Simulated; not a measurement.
# Two inputs for ZrO₂

Cell: a refined structure from the COD.

```cif
data_structure
_symmetry_space_group_name_H-M 'P 1'
_symmetry_Int_Tables_number 1
_cell_length_a 5.0701
_cell_length_b 5.2095
_cell_length_c 5.1975
_cell_angle_alpha 90.000
_cell_angle_beta 98.441
_cell_angle_gamma 90.000
_cell_volume 135.79
loop_
_atom_site_label
_atom_site_type_symbol
_atom_site_fract_x
_atom_site_fract_y
_atom_site_fract_z
_atom_site_occupancy
Zr1 Zr 0.27520 0.03720 0.20910 1
Zr2 Zr 0.72480 0.53720 0.29090 1
Zr3 Zr 0.72480 0.96280 0.79090 1
Zr4 Zr 0.27520 0.46280 0.70910 1
O5 O 0.08190 0.35620 0.32080 1
O6 O 0.91810 0.85620 0.17920 1
O7 O 0.91810 0.64380 0.67920 1
O8 O 0.08190 0.14380 0.82080 1
O9 O 0.44410 0.75840 0.48930 1
O10 O 0.55590 0.25840 0.01070 1
O11 O 0.55590 0.24160 0.51070 1
O12 O 0.44410 0.74160 0.98930 1
```

Atom numbers follow the list; atoms alike are taken as one site, whose name carries the number of the first.

Reference run. All values are calculated (DFT, PBE, plane waves and PAW, scalar-relativistic, 420 eV cutoff, Γ-centred 4×4×4 k-points, Fermi–Dirac smearing 0.02 eV), not measured.

Question: The input is changed as follows: `scf.convergence.dr2_threshold`: not typed → 1e-06; `hamiltonian.xc`: pbe → r2scan. What happens to V_zz (10²¹ V/m²) and η?

Answer: 

```csv
site,atom,V_zz reference,η reference,V_zz changed,η changed
Zr,1,7.04,0.44,7.12,0.44
O5,5,1.56,0.69,1.55,0.74
O9,9,-1.22,0.61,-1.30,0.59
```

The largest change of V_zz is on Zr, from 7.04 to 7.12. In per cent, |V_zz| changes by +1 on Zr, -1 to +6 on O (all sites that start above 0.5). The cutoff that the program takes moves with it, from 420 to 500 eV. Its pressure is 7 GPa, against 10 GPa in the reference run. SCF iterations: 7 and 7. New warnings: force scf threshold loose, stress scf threshold loose.

On the reference run: At this cell the PBE pressure is 10 GPa, so with PBE the cell would grow if it were relaxed. The entry's cell may itself be off. The largest force is 0.4 eV/Å, so the atoms aren't at the calculated equilibrium and relaxing them would move these values. Without spin–orbit coupling (the program notes it for Zr) the gradients can shift by some per cent, and by up to a factor of two, as the program warns.

Of two timed runs behind this (inputs of 12 atoms), the shorter took 23 s of wall time and the longer 49 s, on one thread of Arm Neoverse V1. Launch command: `dft run input.yaml --threads 1 --pin off --max-ram 2560MiB --backend cpu --events-out ev --progress --plain --runs-dir out`. The hosts were shared, so the times are rough. The program was a development build.
